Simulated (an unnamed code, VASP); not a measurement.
## C3N4: VASP beside the unnamed code

File INCAR:

```
PREC = Accurate ; ENCUT = 520
EDIFF = 1E-7 ; ISMEAR = -1
SIGMA = 0.05 ; LREAL = False
LASPH = True ; NELM = 100
ALGO = Normal ; ISIF = 2
LWAVE = False ; LCHARG = False
GGA = PE ; NBANDS = 25
```

Contents of KPOINTS:

```
Automatic mesh
0
Gamma
  8 8 8
```

POSCAR

```
C3N4
1.0
    3.4100462324      0.0000000000      0.0000000000
    0.0000000000      3.4100462324      0.0000000000
    0.0000000000      0.0000000000      3.4100462324
N C
4 3
Direct
    0.7543130000      0.2456870000      0.2456870000
    0.2456870000      0.7543130000      0.2456870000
    0.7543130000      0.7543130000      0.7543130000
    0.2456870000      0.2456870000      0.7543130000
    0.0000000000      0.5000000000      0.0000000000
    0.5000000000      0.0000000000      0.0000000000
    0.0000000000      0.0000000000      0.5000000000
```

Contents of input.yaml:

```yaml
crystal:
  lattice:
    - [3.4100462324, 0.0, 0.0]
    - [0.0, 3.4100462324, 0.0]
    - [0.0, 0.0, 3.4100462324]
  atoms:
    - { symbol: "N", position: [0.754313, 0.245687, 0.245687] }
    - { symbol: "N", position: [0.245687, 0.754313, 0.245687] }
    - { symbol: "N", position: [0.754313, 0.754313, 0.754313] }
    - { symbol: "N", position: [0.245687, 0.245687, 0.754313] }
    - { symbol: C, position: [0.0, 0.5, 0.0] }
    - { symbol: C, position: [0.5, 0.0, 0.0] }
    - { symbol: C, position: [0.0, 0.0, 0.5] }
hamiltonian:
  xc: pbe
  pseudopotentials: { kind: paw }
kpoints:
  mp_grid: { grid: [8, 8, 8] }
scf:
  occupations: { method: fermi_dirac, width: 0.05 }
output:
  forces: true
  stress: true
  eigenvalues: true
  write_density: true
  write_potential: true
  elf: true
  volumetric_format: npy
```

Change from the starting cell: volume scaled by 0.96.

Alike in both runs: task single point; functional PBE; k mesh 8 × 8 × 8; occupations fermi-dirac, width 0.05 eV; no spin polarisation.

|  | VASP | unnamed code |
| --- | --- | --- |
| version | VASP 6.6.1 | unnamed code |
| potentials or method | VASP PAW PBE potentials, release 64 (N, C) | unnamed-code PAW |
| plane-wave cutoff (eV) | 520 | 420 |
| valence electrons in the cell | 32 | 32 |

|  | VASP | unnamed code | unnamed code less VASP |
| --- | --- | --- | --- |
| gap on the k mesh at the Fermi level (eV) | 2.58 | 2.60 | +0.020 |
| least direct gap on the mesh (eV) | 2.58 | 2.60 | +0.020 |
| pressure (GPa) | 17.6 | 16.7 | -0.90 |
| rms of the force components (eV/Å) | 0.125 | 0.121 | -0.0040 |

Atom by atom the forces differ by 0.004 eV/Å (rms over components). With one functional, cell and mesh, what is left measures potentials, basis and numerics.

Caveats: the pressure holds a Pulay correction of +1.2 GPa for the finite cutoff (unnamed code). A k mesh can miss the band edges.

Time and hardware:

- unnamed code: 1.2 s of wall time on 4 threads of an Arm Neoverse V1, started by `dft run input.yaml --threads 4 --pin off --max-ram 10240MiB --backend cpu --events-out ev --progress --plain --runs-dir out`.

Each run was timed once on a host shared with other jobs, which can slow it. A run may also have computed things that aren't shown. The unnamed code was a development build. These times show the scale of the cost.
